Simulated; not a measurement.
**Response of InSb to small distortions**

```
In Sb
1.0
     5.35700    0.00000    0.00000
     0.00000    5.71200    0.00000
     0.00000    0.00000    3.06300
In Sb
2 2
Direct
  0.00000 0.00000 0.00000
  0.50000 0.50000 0.00000
  0.50000 0.00000 0.83500
  0.00000 0.50000 0.16500
```

Atoms are numbered in the order listed.

The cell comes from COD entry 1525500, which wasn't checked; take it as a given geometry.

Spin–orbit coupling is left out, though it moves levels of the heavy atoms by tenths of an eV or more.

Method: DFT, PBE, all-electron LAPW, scalar-relativistic.

Sampling and basis: a Γ-centred 6×6×11 k mesh, Fermi–Dirac smearing of 0.08 eV, basis error target 1 meV/atom, no spin polarisation.

The unchanged cell is at 17.87 GPa.

In a metal, stresses and small energies carry noise from the k mesh.

x, y and z are the Cartesian axes of the cell as listed; fractional coordinates follow a strain, and an engineering shear is twice the off-diagonal strain component.

(1) With this change (equal xy, yz and zx engineering shear strains of -2 %), what becomes of the energy and stress and forces?

(2) With this change (equal xy, yz and zx engineering shear strains of +1 %), what becomes of the energy and stress and forces?

With equal xy, yz and zx engineering shear strains of +3 %: energy change +5 meV/atom; stress change (xx, yy, zz, yz, xz, xy) 0.07, -0.06, 0.13, -0.27, -0.41, -0.81 GPa, compression positive; change of the force on Sb3 (0.203, 0.081, 0.011) eV/Å.

(3) With this change (equal xy, yz and zx engineering shear strains of -3 %), what becomes of the energy and stress and forces?

(4) With this change (equal xy, yz and zx engineering shear strains of -1 %), what becomes of the energy and stress and forces?

(5) With this change (equal xy, yz and zx engineering shear strains of +2 %), what becomes of the energy and stress and forces?

Results:

(1) Energy change +3 meV/atom; stress change (xx, yy, zz, yz, xz, xy) 0.03, -0.02, 0.08, 0.28, 0.39, 0.63 GPa, compression positive; change of the force on Sb3 (-0.140, -0.054, 0.008) eV/Å.

(2) Energy change under 1 meV/atom; stress change (xx, yy, zz, yz, xz, xy) 0.01, -0.01, 0.02, -0.11, -0.18, -0.28 GPa, compression positive; change of the force on Sb3 (0.070, 0.027, 0.002) eV/Å.

(3) Energy change +6 meV/atom; stress change (xx, yy, zz, yz, xz, xy) 0.06, -0.03, 0.18, 0.43, 0.55, 0.95 GPa, compression positive; change of the force on Sb3 (-0.207, -0.081, 0.017) eV/Å.

(4) Energy change under 1 meV/atom; stress change (xx, yy, zz, yz, xz, xy) 0.01, -0.01, 0.02, 0.13, 0.20, 0.30 GPa, compression positive; change of the force on Sb3 (-0.070, -0.027, 0.002) eV/Å.

(5) Energy change +2 meV/atom; stress change (xx, yy, zz, yz, xz, xy) 0.04, -0.03, 0.06, -0.20, -0.31, -0.55 GPa, compression positive; change of the force on Sb3 (0.138, 0.054, 0.006) eV/Å.

Run times: 7 timed runs behind this (inputs of 4 atoms) took 2.7 to 4.2 min of wall time each (median 2.9 min), on one thread of Arm Neoverse V2 or Intel Xeon Platinum 8488C (Sapphire Rapids), where recorded. Launch command of the longest: `dft run input.yaml --threads 1 --pin off --max-ram 4096MiB --backend cpu --events-out ev --progress --plain --runs-dir out`. Some hosts were shared with other jobs. The program was a development build.
